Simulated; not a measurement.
input.yaml

```yaml
crystal:
  lattice:
    - [1.7687071865, 1.0211635703, 5.9759519797]
    - [-1.7687071865, 1.0211635703, 5.9759519797]
    - [0.0, -2.0423271405, 5.9759519797]
  atoms:
    - { symbol: K, position: [0.0, 0.0, 0.0] }
    - { symbol: Sc, position: [0.5, 0.5, 0.5] }
    - { symbol: O, position: [0.2264437261, 0.2264437261, 0.2264437261] }
    - { symbol: O, position: [0.7735562739, 0.7735562739, 0.7735562739] }
basis:
  ecutwfc: 420
kpoints:
  mp_grid: { grid: [9, 9, 9] }
hamiltonian:
  xc: pbesol
scf:
  occupations: { method: gaussian, width: 0.02 }
output:
  forces: true
  stress: true
  eigenvalues: true
  populations: true
```

It can be run as
```bash
dft run input.yaml --threads 1 --pin off --backend cpu --events-out ev --progress --plain --runs-dir out  # memory cap (--max-ram) not shown
```

All numbers below come from DFT PBEsol, scalar-relativistic, plane waves, PAW.

Abridged output:

```
Pseudopotentials: kind: paw
Pseudopotential: K, paw, valence charge 9, recommended cutoff 420 eV (normal)
Pseudopotential: Sc, paw, valence charge 11, recommended cutoff 420 eV (normal)
Pseudopotential: O, paw, valence charge 6, recommended cutoff 420 eV (normal)
Functional definition: PBEsol
Crystal: 4 atoms, lattice volume = 64.760 Å³
Basis set: ecut = 420 eV, 1249 PW (Γ), FFT grids on a1−a3, a2−a3, a3, exchange–correlation on 48×48×90 points (8 copies of the dense FFT grid, shifted against one another)
Bands: 20, of which v1, the nominal top of the filled ones, is band 16 counted from 1 (15 counted from 0)
Symmetry: 12 space group operations
Space group: R-3m (ITA 166), of the structure as read, at distance tolerance 4.0e-5 Å
k-points: 85 of 729
Initial density: superposition of atomic densities (neutral atoms: chi_scale 0, normalization atom), corrected by the library's trained network
Initial wavefunctions: pseudopotential atomic-orbital guess
Functional: x = pbesol(κ = 0.804, μ = 0.12345679), c = pbesol(β = 0.046)
SCF iter   1: F=—  HF=-4754.444834 eV  |F-HF|=—  |Δ(HF+E_count)|=         —  Δρ=1.36e-2  dr2=1.09e-1  ethr=1.77e-3  ⟨swp⟩=5.9  Hψ=8283  notcnv=0
SCF iter   2: F=—  HF=-4754.449978 eV  |F-HF|=—  |Δ(HF+E_count)|=   5.14e-3  Δρ=1.48e-2  dr2=1.40e-1  ethr=3.41e-4  ⟨swp⟩=2.0  Hψ=3656  notcnv=0
SCF iter   3: F=—  HF=-4754.421129 eV  |F-HF|=—  |Δ(HF+E_count)|=   2.88e-2  Δρ=1.29e-3  dr2=8.25e-4  ethr=3.41e-4  ⟨swp⟩=2.0  Hψ=2554  notcnv=0
SCF iter   4: F=—  HF=-4754.420995 eV  |F-HF|=—  |Δ(HF+E_count)|=   1.34e-4  Δρ=3.95e-4  dr2=4.61e-5  ethr=2.58e-6  ⟨swp⟩=2.0  Hψ=3229  notcnv=0
SCF iter   5: F=—  HF=-4754.421000 eV  |F-HF|=—  |Δ(HF+E_count)|=   4.76e-6  Δρ=1.28e-4  dr2=3.51e-6  ethr=1.44e-7  ⟨swp⟩=2.4  Hψ=2936  notcnv=0
SCF iter   6: F=-4754.421003 eV  HF=-4754.421003 eV  |F-HF|=8.36e-9  |Δ(HF+E_count)|=   2.88e-6  Δρ=1.24e-5  dr2=6.42e-8  ethr=3.13e-10  ⟨swp⟩=3.0  Hψ=6828  notcnv=0
SCF 1 converged in 6 iterations: F = -4754.421003 eV  dr2 = 6.42e-8
SCF converged after 6 iterations
Free energy (F): -4754.421003 eV
Harris-Foulkes:  -4754.421003 eV  (|F-HF|=8.36e-9)
Internal energy: -4754.421003 eV  (E = F + TS)
E sigma→0 (E₀):  -4754.421003 eV
Fermi energy:    7.387079 eV
--- Per-component energies (eV) ---
  E_band       = -272.969605
  E_kinetic    = 856.992307
  E_local      = -2082.957824  (includes V_loc(G=0)·N_el)
  E_nonlocal   = 188.370103
  E_hartree    = 728.197657
  E_xc         = -382.859800
  E_vxc        = -479.623244  (∫ρ·V_xc dr)
  E_paw        = -1995.217128  (= ΣΔE_a)
  E_vpaw       = -212.153808  (= ΣTr[D̂ρ^β])
  E_aug_tail   = 0.004802  (compensation charges beyond the density's cutoff)
  E_ewald      = -2067.258606
  E_core_change = 0.307486  (= ΣΔE_core)
  E_smearing   =  0.000000  (= −TS)
--- Forces (eV/Å), atoms counted from 1 ---
  atom   1  K      0.00000000     0.00000000     0.00000000
  atom   2  Sc     0.00000000     0.00000000     0.00000000
  atom   3  O      0.00000000     0.00000000    -0.72230770
  atom   4  O      0.00000000     0.00000000     0.72230770
--- Stress (GPa, compression-positive) ---
      -21.248112       0.000000       0.000000
        0.000000     -21.248112       0.000000
        0.000000       0.000000      -5.447151
  P = ⅓ Tr σ = -15.9811 GPa (-159.811 kbar)
--- Band table (eV; the first three rows and the last of 85) ---
  k-point 0: bands = ["-42.2187", "-22.4051", "-21.0177", "-20.7328", "-20.7328", "-9.8138", "-9.2419", "-5.7174", "-5.6815", "-5.6815", "3.4326", "3.9822", "3.9822", "5.6765", "5.6765", "5.7609", "9.3631", "9.7134", "9.7134", "10.6189"]
  k-point 1: bands = ["-42.2168", "-22.3937", "-21.0123", "-20.7565", "-20.7372", "-9.7623", "-9.2477", "-5.7621", "-5.7317", "-5.7010", "3.5574", "3.9747", "4.0397", "5.2919", "5.5689", "5.7571", "9.5962", "9.8040", "9.8507", "10.7416"]
  k-point 2: bands = ["-42.2120", "-22.3646", "-20.9990", "-20.8158", "-20.7483", "-9.6292", "-9.2696", "-5.9477", "-5.7691", "-5.7499", "3.7511", "3.9558", "4.1894", "4.6858", "5.3227", "5.7381", "9.5923", "10.1104", "10.1489", "11.0136"]
  k-point 84: bands = ["-42.2168", "-22.3965", "-21.0079", "-20.7567", "-20.7372", "-9.8745", "-9.1190", "-5.7613", "-5.7478", "-5.7014", "3.8506", "3.8678", "4.0841", "5.2834", "5.3811", "5.4986", "9.6848", "9.8863", "9.9744", "10.9389"]
--- Löwdin populations: 4 sites ---
  site symbol q [e]
     0      K      8.2121
     1     Sc      9.7708
     2      O      6.9114
     3      O      6.9114
  spilling = 0.006069 (of n_electrons = 32.000000)
```

The run converged.

Timing: the PBEsol single point behind this (4 atoms in its input) took 7.9 s of wall time on one thread (processor not recorded). The program was a development build.
